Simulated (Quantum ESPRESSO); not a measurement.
The system is GaAs.

```
As Ga
1.0
     3.99359    0.00000    0.00000
    -1.99680    3.45855    0.00000
     0.00000    0.00000    6.58611
As Ga
2 2
Cartesian
  1.9968 1.1529 5.7564
  0.0000 2.3057 2.4633
  1.9968 1.1529 3.2929
  0.0000 2.3057 6.5860
```

Measurements of this composition are mostly on another form, of space group No. 216.

| Item | Value |
| --- | --- |
| Program | Quantum ESPRESSO 7.5 |
| Task | phonons |
| Functional | PBE |
| Dispersion | D2 |
| Potentials or basis | PseudoDojo 0.4.1 SR PBE standard |
| Cutoff | 1143 eV |
| Density cutoff | 4572 eV |
| k mesh | 4 × 4 × 2, shifted |
| Occupations | fermi-dirac, width 0.05 eV |
| Spin | no spin polarisation |
| Mixing beta | 0.5 |
| Most SCF iterations | 120 |
| SCF threshold | 8e-10 Ry |

The cell and the atoms were relaxed first, to 22.42 Å³/atom (a = 3.987 Å, b = 3.987 Å, c = 6.515 Å, α = 90.00°, β = 90.00°, γ = 120.00°), and the response was taken there.

```
As Ga
1.0
     3.98697    0.00000    0.00000
    -1.99349    3.45282    0.00000
     0.00000    0.00000    6.51473
As Ga
2 2
Direct
  0.66667 0.33333 0.87452
  0.33333 0.66667 0.37452
  0.66667 0.33333 0.49948
  0.33333 0.66667 0.99948
```

The first run showed a gap, so the response started from a second, tighter run with fixed occupations.

Task: Where do the zone-centre optical modes lie?

Result: E2 at 45 cm⁻¹ (Raman); B1 at 202 cm⁻¹ (silent); B1 at 240 cm⁻¹ (silent); E2 at 262 cm⁻¹ (Raman); A1 at 268 cm⁻¹ (IR and Raman); E1 at 271 cm⁻¹ (IR and Raman). Polar modes are given without the macroscopic field (transverse values).

Optical modes at Γ, degenerate ones joined, polar ones without the macroscopic field:
```
cm⁻¹  components  symmetry     active in
  45           2        E2         Raman
 202           1        B1        silent
 240           1        B1        silent
 262           2        E2         Raman
 268           1        A1  IR and Raman
 271           2        E1  IR and Raman
```

Caveat: the k mesh is coarse (spacing up to 0.48 Å⁻¹), so the values aren't converged; the shifted mesh misses Γ, where the gap is smaller or closed, so treating the crystal as an insulator may be wrong and the dielectric response too small.

The PBE+D2 phonon run behind this took 18 min of wall time on one thread of Arm Neoverse V2. The host was shared with other jobs.
